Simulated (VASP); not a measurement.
## NbTe2 under changes of volume

One of the cells (25.567 Å³/atom); the others are scaled copies at fixed shape and fractional positions:

```
Te Nb
1.0
     3.62704    0.00000    0.00000
    -1.81352    3.14111    0.00000
     0.00000    0.00000    6.73235
Te Nb
2 1
Direct
  0.33333 0.66667 0.27219
  0.66667 0.33333 0.72781
  0.00000 0.00000 0.00000
```

Measurements of this composition are mostly on another form, of space group No. 12.

- Program: VASP 6.6.1
- Functional: PBEsol
- Potentials or basis: VASP PAW PBE potentials, release 64 (Te, Nb_sv)
- Cutoff: 520 eV
- k mesh: 8 × 8 × 4
- Occupations: fermi-dirac, width 0.05 eV
- Spin: no spin polarisation

| volume (Å³/atom) | energy over the lowest point (meV/atom) | pressure (GPa) | largest force (eV/Å) |
| --- | --- | --- | --- |
| 24.544 | 12.20 | 4.0 | 0.493 |
| 25.056 | 2.86 | 1.9 | 0.240 |
| 25.567 | 0.00 | -0.1 | 0.006 |
| 26.078 | 2.97 | -1.8 | 0.212 |
| 26.590 | ? | ? | ? |

Task: What does the run at 26.590 Å³/atom give?

Result: Energy over the lowest point 11.16 meV/atom; pressure -3.3 GPa; largest force 0.416 eV/Å.

Worked out: A Birch-Murnaghan fit of order 2 (a polynomial in V^(-2/3)) to the other rows has its minimum at 25.55 Å³/atom with B0 = V·E''(V) = 92 GPa at fixed shape and positions, which overstates the stiffness. It gives 11.24 meV/atom at 26.590 Å³/atom, against the run's 11.16, and -dE/dV = -3.4 GPa, against -3.3.

Energies are extrapolated to zero smearing.

Caveats: the PAW data sets were made with another functional, which shifts forces and pressure a little; this functional lacks dispersion, which binds the layers, so the pressure and a relaxed spacing across them are unreliable.

Time and hardware: 5 timed runs behind this (PBEsol equation of state; inputs of 3 atoms) took 35 to 40 s of wall time each (median 37 s), on one MPI rank of Intel Xeon Platinum 8259CL (Skylake/Cascade Lake). Launch command: `mpirun -np 1 vasp_std > vasp.out`. The hosts were shared with other jobs, which can slow a run.
